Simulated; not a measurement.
Crystal: NaYbSe2.

```xyz
4
Lattice="2.0284 1.1711 6.9240 -2.0284 1.1711 6.9240 0.0000 -2.3422 6.9240" Properties=species:S:1:pos:R:3 pbc="T T T"
Yb    0.0000    0.0000   10.3860
Se    0.0000    0.0000   15.7373
Se    0.0000    0.0000    5.0347
Na    0.0000    0.0000    0.0000
```

- Program: an electronic-structure code
- Task: relaxation of cell and atoms
- Functional: BLYP
- Dispersion: D4
- Potentials or basis: built-in PAW
- Cutoff: 420 eV (not typed: the program's choice for these potentials)
- k mesh: 8 × 8 × 8
- Occupations: fermi-dirac, width 0.05 eV
- Spin: collinear spin, ferromagnetic start
- Starting moments: [1.0, 0.0, 0.0, 0.0] μB

At the start: volume 24.67 Å³/atom.

Where does the relaxation end?

It ends after 5 steps and the volume is 25.02 Å³/atom (+1.4 %); space group R-3m (No. 166, to 0.05 Å); moment 0.55 μB per cell.

The path:
```
step  energy change (eV)  largest force (eV/Å)  volume (Å³)
   1              0.0000                0.4068        98.69
   2             -0.0300                0.0111       100.47
   3             -0.0304                0.0025       100.25
   4             -0.0306                0.0021       100.06
   5             -0.0307                0.0021       100.06
```

Final structure:
```yaml
crystal:
  lattice:
    - [2.05618, 1.18714, 6.83222]
    - [-2.05618, 1.18714, 6.83222]
    - [0.00000, -2.37427, 6.83222]
  atoms:
    - { symbol: Yb, position: [0.50000, 0.50000, 0.50000] }
    - { symbol: Se, position: [0.75511, 0.75511, 0.75511] }
    - { symbol: Se, position: [0.24489, 0.24489, 0.24489] }
    - { symbol: Na, position: [0.00000, 0.00000, 0.00000] }
```

Caveat: the plane-wave basis is chosen anew once the cell has moved, so the energies of steps on either side of that aren't comparable; without U or exact exchange the f levels are misplaced, which can close gaps and shift moments and volumes; the PAW data sets come from PBE, with cores solved anew for the run's functional, which leaves a small shift of forces and pressure.

The BLYP+D4 cell relaxation behind this (4 atoms in its input) took 65 s on 2 threads of Intel Xeon 6975P-C (Granite Rapids), with a peak memory of 0.74 GiB. The command was `dft run input.yaml --threads 2 --pin off --max-ram 5632MiB --backend cpu --events-out ev --progress --plain --runs-dir out`. The host was shared, and the program was a development build.
